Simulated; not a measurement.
Ra:

```
Ra
1.0
    -2.57400    2.57400    2.57400
     2.57400   -2.57400    2.57400
     2.57400    2.57400   -2.57400
Ra
1
Cartesian
  0.0000 0.0000 0.0000
```

| Property | Result |
| --- | --- |
| Program | unnamed code |
| Task | single point |
| Functional | PBE |
| Potentials or basis | built-in PAW earlier set |
| Cutoff | 540 eV (not typed: the program's choice for these potentials) |
| k mesh | 7 × 7 × 7 |
| Occupations | fermi-dirac, width 0.05 eV |
| Spin | no spin polarisation |

On this cell: pressure 0.4 GPa; band gap on the k mesh none (metal or under the smearing width).

The same run follows on a disturbed copy (cell strained at random at fixed volume):

```
Ra
1.0
    -2.52401    2.47124    2.60394
     2.57236   -2.45594    2.63699
     2.61616    2.54809   -2.58864
Ra
1
Direct
  0.00640 0.01041 0.02035
```

Q: What does the disturbed cell give?

A: The energy (extrapolated to zero smearing) moves by +4.1 meV/atom; pressure 0.4 GPa; band gap on the k mesh none (metal or under the smearing width).

Stress tensor (GPa, compression positive):
```
 0.36 -0.39 -0.23
-0.39  0.42 -0.05
-0.23 -0.05  0.38
```

Caveats: spin-orbit coupling is left out, which moves the levels of the heavy elements.

Run times: of two timed runs behind this (PBE single point), the shorter took 1.1 s of wall time and the longer 6 s, on 2 threads of AMD EPYC 7R43 (Zen 3). Launch command: `dft run input.yaml --threads 2 --pin off --max-ram 5632MiB --backend cpu --events-out ev --progress --plain --runs-dir out`. The hosts were shared, and the program was a development build.
